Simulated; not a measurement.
**Iron, bcc: HSE06 at the PBE geometry**

Aim: see what exact exchange does to the levels and moments, and what it costs. The cell comes from an earlier PBE relaxation. Exact exchange is dear, so the k-mesh is coarse, and PBE is run on the same mesh for comparison.

Computed with an electronic-structure code (DFT, plane waves (420 eV) with PBE-made PAW files, scalar-relativistic; functionals as named at each step, unless a step says otherwise).

**1. Starting point**

It takes space group Im-3m (No. 229, cubic). The conventional cell has a = 2.833 Å, b = 2.833 Å, c = 2.833 Å, α = 90.00°, β = 90.00°, γ = 90.00°. Around Fe (site symmetry m-3m) lie 8 Fe at 2.45 Å.

As a file:

```cif
data_structure
_symmetry_space_group_name_H-M 'Im-3m'
_symmetry_Int_Tables_number 229
_cell_length_a 2.8326
_cell_length_b 2.8326
_cell_length_c 2.8326
_cell_angle_alpha 90.000
_cell_angle_beta 90.000
_cell_angle_gamma 90.000
_cell_volume 22.73
loop_
_atom_site_label
_atom_site_type_symbol
_atom_site_symmetry_multiplicity
_atom_site_Wyckoff_symbol
_atom_site_fract_x
_atom_site_fract_y
_atom_site_fract_z
_atom_site_occupancy
Fe1 Fe 2 a 0.00000 0.00000 0.00000 1
```

The atoms start with moments of +2.21 μB.

**2. PBE, coarse mesh**

The run with PBE.

File input.yaml:

```yaml
crystal:
  lattice:
    - [-1.4163059841, 1.4163059841, 1.4163059841]
    - [1.4163059841, -1.4163059841, 1.4163059841]
    - [1.4163059841, 1.4163059841, -1.4163059841]
  atoms:
    - { symbol: Fe, position: [0.0, 0.0, 0.0], spin: 2.208 }
hamiltonian:
  xc: pbe
  pseudopotentials:
    kind: paw
    paw:
      Fe: "pseudopotentials/Fe.paw"
basis:
  ecutwfc: 420
  fft_grid_basis: typed
kpoints:
  mp_grid: { grid: [8, 8, 8], shift: [0, 0, 0] }
magnetization:
  spin_polarized: true
scf:
  occupations: { method: fermi_dirac, width: 0.1 }
```

**3. HSE06 on the coarse mesh**

The run with HSE06.

Edit input.yaml of step 2 so:

```diff
@@ -8,3 +8,3 @@
 hamiltonian:
-  xc: pbe
+  xc: hse06
   pseudopotentials:
```

(Steps that only read results are left out.)

**Question.** What will these runs give? Wanted: PBE: gap; PBE: magnetic state; HSE06: gap; HSE06: magnetic state.

The runs gave:

| quantity | value |
| --- | --- |
| PBE: gap | none (levels filled in part) |
| PBE: magnetic state | ferromagnetic, up to 2.18 μB per atom |
| HSE06: gap | none (levels filled in part) |
| HSE06: magnetic state | ferromagnetic, up to 2.99 μB per atom |
| HSE06: SCF cycles, exchange loops | 27, 3 |
| HSE06: CPU time over that of PBE | 13 |

What this shows: Neither PBE nor HSE06 shows a clean gap on this mesh. The largest moment goes from 2.18 to 2.99 μB; exact exchange favours larger moments in itinerant magnets. The hybrid took 13 times as much CPU time as PBE on the same settings. The exchange operator of HSE06 was renewed in 3 outer loops. The cell taken over is 4 % smaller than the measured one (11.78 Å³/atom, COD). Absolute energies differ from functional to functional, by eV per atom at times, and say nothing by themselves.

**Sources of the measured values.**

The phase is α-iron, space group Im-3m, stable at ambient pressure up to 911 °C and ferromagnetic below its Curie point. Values from reference works are called compiled below; they set the scale and are not fine tests.

The lattice constant is 2.83873 ± 0.00010 Å at room temperature and 4.2 GPa, from Rietveld refinement of neutron diffraction [2]. The bcc iron had formed by decomposition of a deuteride and made up just under half of the sample by mass [2]. A calculation should be compared at that pressure, since the lattice constant is larger at ambient pressure. In a 44 nm epitaxial film on MgO(001), EXAFS gives a nearest-neighbour distance of 2.467 ± 0.004 Å, with a general statistical error of 0.01 Å for such distances [5]. This is slightly below the usual bulk distance at ambient pressure.

The compiled room-temperature elastic constants are C₁₁ = 237, C₁₂ = 141 and C₄₄ = 116 GPa [1]. Polycrystalline iron has a Young's modulus of 213 GPa and a shear modulus of 83 GPa [8], which call for an orientational average of the calculated constants.

The compiled cohesive energy is 4.28 eV per atom at 0 K, relative to neutral ground-state atoms [7]. The α–γ transition at 911 °C takes up 0.90 kJ/mol [12]. It starts from paramagnetic iron, as the Curie point is 770 °C [10], so it does not measure the energy difference between ferromagnetic bcc and fcc iron at zero kelvin.

The same neutron refinement gives a moment of 2.1 ± 1.1 μB per atom [2], too uncertain to test a calculation; the usual value is roughly 2.2 μB. The compiled hyperfine field, from ⁵⁷Fe Mössbauer spectroscopy at 298 K, has a magnitude of 33.04 ± 0.03 T [3]; its sign is negative. The compiled spin-wave stiffness is 281 meV Å², one of several literature values between 266 and 310 meV Å² listed there [11], and the anisotropy constant K₁ is 4.8 × 10⁴ J/m³ at room temperature [9].

Low-temperature calorimetry gives a compiled electronic specific heat coefficient of 5.0 mJ/(mol K²) and a Debye temperature of 464 K [6]. The former includes many-body enhancement and so exceeds what the bare band density of states gives.

Valence-band photoemission at normal emission from epitaxial Fe on ZnSe(001) shows overlapping structures 0.3 and 0.8 eV below the Fermi level, and a further peak at 2.6 eV that is clear above two monolayers [13]. Earlier work on bulk Fe(001), quoted there, places the majority-spin features near Γ at 0.7 and 2.3 eV, and assigns a feature at 0.3 eV to minority spin [13]. Angular integration and photon energy may account for part of the difference. These are peak positions, not exact band energies at Γ, and correlation narrows the measured d bands relative to Kohn–Sham bands.

For the pure metal, the Fe 2p₃/₂ binding energy and the L₃ absorption edge both lie at 707.2 ± 0.1 eV [4]. Both involve a core hole, so neither should be compared with a ground-state core eigenvalue.

Sources

[1] a printed reference work, on elastic constants and waves in cubic crystals
[2] "Hexagonal Close-packed Iron Hydride behind the Conventional Phase Diagram" (2019, doi:10.1038/s41598-019-48817-7)
[3] a printed reference work, on Moessbauer parameters of iron-bearing minerals
[4] "Chemical Interaction and Electronic Structure in a Compositionally Complex Alloy: a Case Study by means of X-ray Absorption and X-ray Photoelectron Spectroscopy" (2020, arXiv:2009.11398)
[5] "Crystal structure and local ordering in epitaxial Fe$_{100-x}$Ga$_x$/MgO(001) films" (2018, arXiv:1802.08740)
[6] a printed reference work, on low temperature specific heats of metals
[7] a printed reference work, on covalent crystals and cohesive energies of elements
[8] a printed reference work, on elastic moduli of polycrystals and temperature coefficients
[9] a printed reference work, on magnetic properties of transition metals for spintronics
[10] a printed reference work, on magnetic properties of alloys, antiferromagnets and ferromagnetic elements
[11] a printed reference work, on exchange stiffness and micromagnetic parameters of ferromagnets
[12] a printed reference work, on enthalpies of phase change and heat capacities
[13] "Interface bonding of a ferromagnetic/semiconductor junction : a photoemission study of Fe/ZnSe(001)" (2006, arXiv:cond-mat/0601710)

Of two timed runs behind this, the shorter needed 0.68 s of wall time and the longer 6.1 s, on 4 threads (processor not recorded). The program was a development build.
